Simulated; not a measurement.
ZrTi under changes of volume

One of the cells (20.594 Å³/atom); the others are scaled copies at fixed shape and fractional positions:

```xyz
2
Lattice="3.1090 0.0000 0.0000 -1.5545 2.6925 0.0000 0.0000 0.0000 4.9205" Properties=species:S:1:pos:R:3 pbc="T T T"
Zr    0.0000    0.0000    0.0000
Ti    0.0000    1.7950    2.4602
```

The cell comes from a database or a generator and needn't be the stable form of this composition.

* Program: an electronic-structure code
* Functional: PBE
* Potentials or basis: all-electron LAPW, scalar-relativistic
* Cutoff: 209 eV (chosen from the basis error)
* Basis error allowed: 0.0005 eV/atom
* k mesh: 10 × 10 × 6
* Occupations: fermi-dirac, width 0.05 eV
* Spin: no spin polarisation

```csv
volume (Å³/atom),energy over the lowest point (meV/atom),pressure (GPa)
19.359,?,?
19.771,7.56,3.7
20.182,1.05,1.5
20.594,0.00,-0.5
21.006,3.92,-2.4
21.418,12.39,-4.1
21.830,25.00,-5.6
```

Task: What does the run at 19.359 Å³/atom give?

Result: Energy over the lowest point 20.04 meV/atom; pressure 6.1 GPa.

Worked out: A Birch-Murnaghan fit of order 3 (a polynomial in V^(-2/3)) to the other rows has its minimum at 20.47 Å³/atom with B0 = V·E''(V) = 99 GPa and B' = 3.6 at fixed shape and positions, which overstates the stiffness. It gives 20.08 meV/atom at 19.359 Å³/atom, against the run's 20.04, and -dE/dV = 6.1 GPa, against 6.1.

Energies are extrapolated to zero smearing.

Run times: 6 timed runs behind this (PBE single point; inputs of 2 atoms) took 40 to 44 s of wall time each (median 41 s), on one thread of Arm Neoverse N1. Launch command: `dft run input.yaml --threads 1 --pin off --max-ram 3072MiB --backend cpu --events-out ev --progress --plain --runs-dir out`. The hosts were shared, and the program was a development build.
